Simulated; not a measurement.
**CaGaSnH, one cell by several methods**

```
Ca Ga Sn H
1.0
     4.38520    0.00000    0.00000
    -2.19260    3.79769    0.00000
     0.00000    0.00000    4.96790
Ca Ga Sn H
1 1 1 1
Direct
  0.33333 0.66667 0.00000
  0.00000 0.00000 0.61640
  0.66667 0.33333 0.44650
  0.00000 0.00000 0.96400
```

Atom numbers follow the list: Ca1, Ga2, Sn3, H4.

The cell comes from COD entry 4124019, which wasn't checked; take it as a given geometry.

No spin–orbit coupling, which matters for the heavy atoms here.

Methods: DFT, LDA, PAW with the program's default frozen-core files, scalar-relativistic; DFT, LDA, all-electron PAW with datasets made for the crystal, scalar-relativistic; DFT, LDA, all-electron LAPW, scalar-relativistic.

For PAW: a Γ-centred 8×8×6 k mesh, Fermi–Dirac smearing of 0.02 eV, cutoff 420 eV, no spin polarisation; the PAW files were made with PBE, and the program remakes their frozen cores for this functional. The crystal-made all-electron datasets (AE datasets) take a cutoff of 360 eV at this cell. LAPW targets a basis error of 0.5 meV/atom. The runs share mesh, smearing and spin set-up. Plane-wave (PAW) pressures include the program's estimate of the Pulay term.

Stress and pressure are positive in compression.

Levels count from the top of the valence band.

```json
{"quantity": "pressure (GPa)", "PAW": "-4.18", "AE datasets": "-4.18", "LAPW": "-4.18"}
{"quantity": "stress xx (GPa)", "PAW": "-4.41", "AE datasets": "-4.40", "LAPW": "-4.40"}
{"quantity": "stress zz (GPa)", "PAW": "-3.73", "AE datasets": "-3.73", "LAPW": "-3.73"}
{"quantity": "force on Ca1, z (eV/Å)", "PAW": "-0.053", "AE datasets": "-0.054", "LAPW": "-0.054"}
{"quantity": "force on Sn3, z (eV/Å)", "PAW": "0.120", "AE datasets": "0.120", "LAPW": "0.120"}
{"quantity": "force on H4, z (eV/Å)", "PAW": "-0.062", "AE datasets": "-0.060", "LAPW": "-0.061"}
{"quantity": "band gap (eV)", "PAW": "0.169", "AE datasets": "0.168", "LAPW": "0.168"}
{"quantity": "highest filled level at A (eV)", "PAW": "0.000", "AE datasets": "0.000", "LAPW": "0.000"}
{"quantity": "lowest empty level at A (eV)", "PAW": "0.585", "AE datasets": "0.583", "LAPW": "0.583"}
{"quantity": "highest filled level at Γ (eV)", "PAW": "-0.750", "AE datasets": "-0.750", "LAPW": "-0.750"}
{"quantity": "lowest empty level at Γ (eV)", "PAW": "0.782", "AE datasets": "0.781", "LAPW": "0.781"}
{"quantity": "highest filled level at M (eV)", "PAW": "-1.354", "AE datasets": "-1.356", "LAPW": "-1.355"}
{"quantity": "lowest empty level at M (eV)", "PAW": "0.364", "AE datasets": "0.363", "LAPW": "0.363"}
```

PAW's pressure differs from the LAPW value by about 0.01 GPa or less.

Time and hardware: 3 timed runs behind this (inputs of 4 atoms) took 64 s to 2.9 min of wall time each, on one thread of Intel Xeon Platinum 8259CL (Skylake/Cascade Lake). Launch command: `dft run input.yaml --threads 1 --pin off --max-ram 4096MiB --backend cpu --events-out ev --progress --plain --runs-dir out`. The hosts were shared with other jobs. The program was a development build.
